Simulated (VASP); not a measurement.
# TiH2 (I4/mmm) in VASP: single point with revPBE

Aim: the single point of TiH2 with revPBE.

Program: VASP 6.6.1. These are calculated values, not measurements. Logs are shortened: lines on timing, memory, paths and dates and some standing lists are left out, and cuts for length are marked.

**1. Starting point**

Symmetry: I4/mmm, No. 139, tetragonal system. Conventional cell: a = 3.440 Å, b = 3.440 Å, c = 4.596 Å, α = 90.00°, β = 90.00°, γ = 90.00°. Around Ti (site symmetry 4/mmm) lie 8 H at 2.07 Å. Around H (site symmetry -4m2) lie 4 Ti at 2.07 Å and 2 H at 2.30 Å.

**2. Single point, revPBE**

The input, INCAR:

```
SYSTEM = TiH2
PREC = Accurate ; ENCUT = 520
EDIFF = 1E-6 ; ISMEAR = 1
SIGMA = 0.025 ; LREAL = .FALSE.
LASPH = .TRUE. ; NELM = 100
ALGO = Fast ; ISIF = 2
LWAVE = .FALSE. ; LCHARG = .TRUE.
GGA = RE ; LELF = .TRUE.
LVHAR = .TRUE. ; NBANDS = 14
```

The input, KPOINTS:

```
Automatic mesh
0
G
  12 12 12
  0 0 0
```

The input, POSCAR:

```
TiH2
1.0
   -1.7197774913      1.7197774913      2.2982432056
    1.7197774913     -1.7197774913      2.2982432056
    1.7197774913      1.7197774913     -2.2982432056
Ti H
1 2
Direct
    0.0000000000      0.0000000000      0.0000000000
    0.2500000000      0.7500000000      0.5000000000
    0.7500000000      0.2500000000      0.5000000000
```

Potentials or basis: VASP PAW PBE potentials, release 64 (Ti_sv, H).

Command:

```
$ cat potpaw_PBE.64/Ti_sv/POTCAR potpaw_PBE.64/H/POTCAR > POTCAR
$ mpirun -np 1 vasp_std > vasp.out
```

OUTCAR:

```text
SYSTEM = TiH2
   PREC = Accurate
   ENCUT = 520
   EDIFF = 1E-6
   ISMEAR = 1
   LREAL = .FALSE.
   LASPH = .TRUE.
   NELM = 100
   ISIF = 2
   GGA = RE

 ion  position               nearest neighbor table
   1  0.000  0.000  0.000-
   2  0.250  0.750  0.500-
   3  0.750  0.250  0.500-

  LATTYP: Found a body centered tetragonal cell.
 ALAT       =     3.4395549826
 C/A-ratio  =     1.3363607892

  Lattice vectors:

 A1 = (  -1.7197774913,   1.7197774913,   2.2982432056)
 A2 = (   1.7197774913,  -1.7197774913,   2.2982432056)
 A3 = (   1.7197774913,   1.7197774913,  -2.2982432056)

Analysis of symmetry for initial positions (statically):
=====================================================================
 Subroutine PRICEL returns:
 Original cell was already a primitive cell.

 Routine SETGRP: Setting up the symmetry group for a
 body centered tetragonal supercell.

 Subroutine GETGRP returns: Found 16 space group operations
 (whereof 16 operations were pure point group operations)
 out of a pool of 16 trial point group operations.

The static configuration has the point symmetry D_4h.

Analysis of symmetry for dynamics (positions and initial velocities):
=====================================================================
 Subroutine PRICEL returns:
 Original cell was already a primitive cell.

 Routine SETGRP: Setting up the symmetry group for a
 body centered tetragonal supercell.

 Subroutine GETGRP returns: Found 16 space group operations
 (whereof 16 operations were pure point group operations)
 out of a pool of 16 trial point group operations.

The dynamic configuration has the point symmetry D_4h.

 Subroutine INISYM returns: Found 16 space group operations
 (whereof 16 operations are pure point group operations),
 and found     1 'primitive' translations

----------------------------------------------------------------------------------------

                                     Primitive cell

  volume of cell :      27.1895

  direct lattice vectors                    reciprocal lattice vectors
    -1.719777491  1.719777491  2.298243206     0.000000000  0.290735286  0.217557480
     1.719777491 -1.719777491  2.298243206     0.290735286  0.000000000  0.217557480
     1.719777491  1.719777491 -2.298243206     0.290735286  0.290735286  0.000000000

  length of vectors
[... 95 lines left out ...]
   NELECT =      14.0000    total number of electrons
   NUPDOWN=      -1.0000    fix difference up-down
   EMIN   =  10.00;   EMAX   =-10.00  energy-range for DOS
   EFERMI =   0.00;   METHOD = LEGACY
   ISMEAR =     1;   SIGMA  =   0.03  broadening in eV -4-tet -1-fermi 0-gaus
   EFERMI_NEDOS =   21; number of points for ismear=-14 and -15
   IALGO  =     68    algorithm
   IMIX   =      4    mixing-type and parameters
     AMIX     =   0.40;   BMIX     =  1.00
     AMIX_MAG =   1.60;   BMIX_MAG =  1.00
  volume/ion in A,a.u.               =       9.06        61.16
  Fermi-wavevector in a.u.,A,eV,Ry     =   1.312152  2.479607 23.425719  1.721742
  Thomas-Fermi vector in A             =   2.442564
   LORBIT       =      0    0 simple, 1 ext, 2 COOP (PROOUT), +10 PAW based schemes
   GGA     = RE    functional components
   LHFCALC =     F    Hartree Fock is set to
   AEXX    =    0.0000 exact exchange contribution
   IVDW    =     0    specifies the selected vdW correction
   LEPSILON=     F    determine dielectric tensor
   LRPA    =     F    only Hartree local field effects (RPA)
 non-spin polarized calculation
 RMM-DIIS sequential band-by-band and
 Methfessel and Paxton  Order N= 1 SIGMA  =   0.03
  energy-cutoff  :      520.00
  volume of cell :       27.19
 maximum number of plane-waves:       756
 NGX is ok and might be reduce to    28
   NGX = 13   NGY = 13   NGZ = 13

 number of electron      14.0000001 magnetization

 Free energy of the ion-electron system (eV)
  ---------------------------------------------------
  ext. energy  EPLUGINS =         0.00000000
  ---------------------------------------------------
  free energy    TOTEN  =       -15.33603178 eV

  energy without entropy =      -15.33613633  energy(sigma->0) =      -15.33606663

 E-fermi :   5.7612     XC(G=0): -10.4410

 val. band max:        5.7586541914   @ k =  -0.0833  -0.4167   0.0833
 cond. band min:       5.7744523649   @ k =  -0.0833   0.1667   0.0833
 fundamental gap:      0.0157981735
 Fermi energy:         5.7612283880

 k-point     1 :       0.0000    0.0000    0.0000
  band No.  band energies     occupation
      1     -51.9618      2.00000
      2     -28.0675      2.00000
      3     -28.0675      2.00000
      4     -28.0550      2.00000
      5      -3.5773      2.00000
      6       5.5041      2.00000
      7       5.5041      2.00000
      8       5.7385      2.02558
      9       5.9452     -0.00000
     10       6.6667      0.00000
     11       6.9755      0.00000
     12      17.9841      0.00000
     13      19.6773      0.00000
     14      19.6774      0.00000
[... 377 lines left out ...]
      1     -51.9437      2.00000
      2     -28.1949      2.00000
      3     -28.1055      2.00000
      4     -28.0873      2.00000
      5      -1.0653      2.00000
      6       1.4416      2.00000
      7       5.2078      2.00000
      8       6.1380     -0.00000
      9       7.0666      0.00000
     10       7.3663      0.00000
     11       9.7017      0.00000
     12      12.8599      0.00000
     13      13.7313      0.00000
     14      15.6395      0.00000

 [... further k-points ...]

------------------------ aborting loop because EDIFF is reached ----------------------------------------

  FORCE on cell =-STRESS in cart. coord.  units (eV):
  Direction    XX          YY          ZZ          XY          YZ          ZX
  --------------------------------------------------------------------------------------
  -------------------------------------------------------------------------------------
  Total       -3.2877798     -3.2877798     -3.1069824      0.0000000      0.0000000     -0.0000000
  in kB     -193.7371037   -193.7371037   -183.0833605      0.0000000      0.0000000     -0.0000000
  external PRESSURE =    -190.1858560 kB  Pullay stress =       0.0000000 kB

 VOLUME and BASIS-vectors are now :
 -----------------------------------------------------------------------------
  energy-cutoff  :      520.00
  volume of cell :       27.19
      direct lattice vectors                 reciprocal lattice vectors
    -1.719777491  1.719777491  2.298243206     0.000000000  0.290735286  0.217557480
     1.719777491 -1.719777491  2.298243206     0.290735286  0.000000000  0.217557480
     1.719777491  1.719777491 -2.298243206     0.290735286  0.290735286  0.000000000

 POSITION                                       TOTAL-FORCE (eV/Angst)
 -----------------------------------------------------------------------------------
      0.00000      0.00000      0.00000         0.000000     -0.000000      0.000000
      1.71978      0.00000      1.14912        -0.000000     -0.000000      0.000000
      0.00000      1.71978      1.14912         0.000000      0.000000     -0.000000
 -----------------------------------------------------------------------------------
    total drift:                               -0.000000     -0.000000      0.000000

  FREE ENERGIE OF THE ION-ELECTRON SYSTEM (eV)
  ---------------------------------------------------
  free  energy   TOTEN  =       -15.3360317796 eV

  energy  without entropy=      -15.3361363274  energy(sigma->0) =      -15.33606663
```

Wall time 78 s (1 thread of Intel Xeon Platinum 8488C (Sapphire Rapids), shared host); peak memory 0.19 GiB.

What came out:

```yaml
Free_energy: -15.3360 eV
Pressure: -19.0 GPa
Band_gap_on_the_k_mesh: none (metal or under the smearing width)
```

Caveat: so large a pressure means that the cell lies far from this level's equilibrium, or that cutoff or potentials fall short; the potentials were made for another functional, which shifts forces and pressure.
